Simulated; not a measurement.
Crystal: YbSi2.

```
Yb Si
1.0
     3.77100    0.00000    0.00000
    -1.88550    3.26578    0.00000
     0.00000    0.00000    4.09800
Yb Si
1 2
Direct
  0.00000 0.00000 0.00000
  0.66667 0.33333 0.50000
  0.33333 0.66667 0.50000
```

Base run:

* Program: an electronic-structure code
* Functional: PBEsol
* Potentials or basis: built-in PAW
* Cutoff: 420 eV (not typed: the program's choice for these potentials)
* k mesh: 8 × 8 × 7
* Occupations: fermi-dirac, width 0.05 eV
* Spin: collinear spin, ferromagnetic start
* Starting moments: [1.0, 0.0, 0.0] μB
* Hubbard terms: Yb f U = 8 eV

Its results: band gap on the k mesh none (metal or under the smearing width); pressure 14.8 GPa; net moment 0.00 μB per cell.

Task: The run is repeated on the same cell with these changes: hubbard terms from Yb f U = 8 eV to none; hubbard projectors from ortho-atomic (the default) to none. What comes out?

Result: Band gap on the k mesh none (metal or under the smearing width); pressure 11.3 GPa; net moment 0.00 μB per cell.

Caveats: spin-orbit coupling is left out, which moves the levels of the heavy elements; the PAW data sets come from PBE, with cores solved anew for the run's functional, which leaves a small shift of forces and pressure; the magnetic or orbital state may not be the lowest (some runs); without U or exact exchange the f levels are misplaced, which can close gaps and shift moments and volumes (some runs); the starting moments weren't kept (some runs).

Cost: of two timed runs behind this (inputs of 3 atoms), the shorter took 21 s of wall time and the longer 2.9 min, on 2 threads of Intel Xeon at 2.5 GHz (Skylake/Cascade Lake). Launch command: `dft run input.yaml --threads 2 --pin off --max-ram 5632MiB --backend cpu --events-out ev --progress --plain --runs-dir out`. The hosts were shared with other jobs. The program was a development build.
